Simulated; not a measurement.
## ZrGa3: strain energy, fitted

ZrGa3, I4/mmm, a = 3.862 Å, c = 9.038 Å. The structure is a COD entry; whether it is the stable form wasn't checked. The program: PBEsol, PAW, 420 eV, Γ-centred 10×10×4 mesh on 8 atoms, Gaussian smearing 0.10 eV; no spin polarisation. Series: biaxial strain in the a-b plane, c and atoms relaxed; x is the strain in per cent. y is the free energy over the unstrained cell, V0 = 16.848 Å³/atom.

| x (%) | y (meV/atom) |
| --- | --- |
| -3.0 | 28.31 |
| -2.0 | 11.98 |
| -1.0 | 2.87 |
| 0.0 | 0.00 |
| 1.0 | ? |
| 2.0 | 10.25 |
| 3.0 | 22.50 |

Q: Fit y = c2 x² + c3 x³ to the other rows, turn c2 into a modulus, and predict the missing energy.

A: Least squares on the rows shown. y = 2.8152 x² − 0.10760 x³. In eV per unit strain² c2 is 28.15; M is the biaxial modulus (E = M V0 ε²): 28.15 × 160.2 / (16.848) = 268 GPa. At x = 1.0 the fit asked for gives 2.71 meV/atom. The run gave 2.60 meV/atom, so the fit is 0.11 meV/atom too high, within twice the rms miss on the fitted rows (0.10 meV/atom).

Wall time of the runs with 8 atoms in the input, where recorded: PBEsol single point, 26 s; PBEsol cell relaxation (6 runs), 2 to 2.4 min each. They ran on one thread of Arm Neoverse V2. The times give a sense of scale, and aren't a controlled comparison. The hosts were shared with other jobs. The program was a development build.
